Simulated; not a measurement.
# Ni: no result

We look at Ni: an experimental structure (space group Fm-3m), with 1 atom per cell. The computed pressure is over 10 GPa in size, so the cell is far from the computed equilibrium volume. Source: COD entry 2100637, which need not be the ambient phase.

Level of theory: DFT, LDA, PAW, plane waves, scalar-relativistic.

```yaml
crystal:
  lattice:
    - [0.0, 1.77255, 1.77255]
    - [1.77255, 0.0, 1.77255]
    - [1.77255, 1.77255, 0.0]
  atoms:
    - { symbol: Ni, position: [0.0, 0.0, 0.0] }
hamiltonian:
  xc: lda
  pseudopotentials: { kind: paw }
basis:
  ecutwfc: 420
kpoints:
  mp_grid: { grid: [15, 15, 15] }
scf:
  occupations: { method: fermi_dirac, width: 0.1 }
  lower_state_search: "off"
  algorithm: density_mixing
  max_iter: 70
  mixing: { algorithm: anderson, ndim: 1, beta: 1.0, preconditioner: kerker }
output:
  forces: true
  stress: true
```

The starting density is a sum of atomic densities corrected by a trained network, so it is already close to self-consistency.

Spin is off, though the compound may be magnetic.

Launched as:
```sh
dft run input.yaml --threads 2 --pin off --max-ram 5120MiB --backend cpu --events-out ev --progress --plain --runs-dir out
```

It took 30 s on 2 threads of Intel(R) Xeon(R) Processor @ 2.50GHz (Skylake/Cascade Lake) (shared host), peak memory 0.26 GiB.

```
SCF iter   1: F=—  HF=-5773.309076 eV  |F-HF|=—  |Δ(HF+E_count)|=         —  Δρ=2.60e-2  dr2=3.39e-2  ethr=1.77e-3  ⟨swp⟩=5.2  Hψ=8199  notcnv=0
SCF iter   2: F=—  HF=-5773.335083 eV  |F-HF|=—  |Δ(HF+E_count)|=   2.60e-2  Δρ=5.01e-2  dr2=1.40e-1  ethr=1.89e-4  ⟨swp⟩=2.2  Hψ=4120  notcnv=0
SCF iter   3: F=—  HF=-5773.484938 eV  |F-HF|=—  |Δ(HF+E_count)|=   1.50e-1  Δρ=1.15e-1  dr2=7.37e-1  ethr=1.89e-4  ⟨swp⟩=3.6  Hψ=4117  notcnv=0
SCF iter   4: F=—  HF=-5774.289374 eV  |F-HF|=—  |Δ(HF+E_count)|=   8.04e-1  Δρ=2.70e-1  dr2=4.04e0  ethr=1.89e-4  ⟨swp⟩=3.9  Hψ=5460  notcnv=0
SCF iter   5: F=—  HF=-5778.614023 eV  |F-HF|=—  |Δ(HF+E_count)|=    4.32e0  Δρ=6.01e-1  dr2=1.99e1  ethr=1.89e-4  ⟨swp⟩=4.1  Hψ=6309  notcnv=0
SCF iter   6: F=—  HF=-5798.216088 eV  |F-HF|=—  |Δ(HF+E_count)|=    1.96e1  Δρ=1.25e0  dr2=8.26e1  ethr=1.89e-4  ⟨swp⟩=5.1  Hψ=7381  notcnv=0
SCF iter   7: F=—  HF=-5874.493915 eV  |F-HF|=—  |Δ(HF+E_count)|=    7.63e1  Δρ=2.31e0  dr2=2.89e2  ethr=1.89e-4  ⟨swp⟩=7.2  Hψ=8573  notcnv=0  defer=4
[... 56 iterations left out ...]
SCF iter  64: F=—  HF=-6171.211361 eV  |F-HF|=—  |Δ(HF+E_count)|=    5.60e1  Δρ=3.26e0  dr2=5.02e2  ethr=1.89e-4  ⟨swp⟩=6.0  Hψ=10714  notcnv=0
SCF iter  65: F=—  HF=-6115.253647 eV  |F-HF|=—  |Δ(HF+E_count)|=    5.60e1  Δρ=3.26e0  dr2=5.02e2  ethr=1.89e-4  ⟨swp⟩=6.9  Hψ=11161  notcnv=0  defer=4
SCF iter  66: F=—  HF=-6171.211413 eV  |F-HF|=—  |Δ(HF+E_count)|=    5.60e1  Δρ=3.26e0  dr2=5.02e2  ethr=1.89e-4  ⟨swp⟩=6.0  Hψ=10664  notcnv=0
SCF iter  67: F=—  HF=-6115.253217 eV  |F-HF|=—  |Δ(HF+E_count)|=    5.60e1  Δρ=3.26e0  dr2=5.02e2  ethr=1.89e-4  ⟨swp⟩=7.0  Hψ=11179  notcnv=0
SCF iter  68: F=—  HF=-6171.209583 eV  |F-HF|=—  |Δ(HF+E_count)|=    5.60e1  Δρ=3.26e0  dr2=5.02e2  ethr=1.89e-4  ⟨swp⟩=1.0  Hψ=12678  notcnv=0
SCF iter  69: F=—  HF=-6115.253462 eV  |F-HF|=—  |Δ(HF+E_count)|=    5.60e1  Δρ=3.26e0  dr2=5.02e2  ethr=1.89e-4  ⟨swp⟩=2.3  Hψ=13882  notcnv=0
SCF iter  70: F=—  HF=-6171.216926 eV  |F-HF|=—  |Δ(HF+E_count)|=    5.60e1  Δρ=3.26e0  dr2=5.02e2  ethr=1.89e-4  ⟨swp⟩=1.0  Hψ=12657  notcnv=0
did not converge after 70 iterations: dr2 = 5.02e2 (threshold 1.00e-7), under the density mixer `anderson` [...]
```

Task: What is going wrong, and which changes make it converge?

Result: The run falls into a cycle of 2 steps and the residual stays around 5e+02 eV: the energy estimate swings by 56 eV, as each step overshoots and the next one undoes it. The setting at fault is “linear mixing, β 1.0, Kerker”: with the default settings (MSR1 mixing, preconditioner none) the same cell converges in 6 iterations, with no gap on the k-mesh. Simple mixing is stable only while β stays under 2 divided by the largest eigenvalue of the (preconditioned) dielectric matrix; here it overshoots. Changes that cure it: β lowered to 0.25 (25 iterations); mixing history raised to 8 (8 iterations); a switch to direct minimisation allowed after 20 iterations, with a limit of 70 (27 iterations). No help: preconditioner removed (cycles, last residual 2e+03 eV).
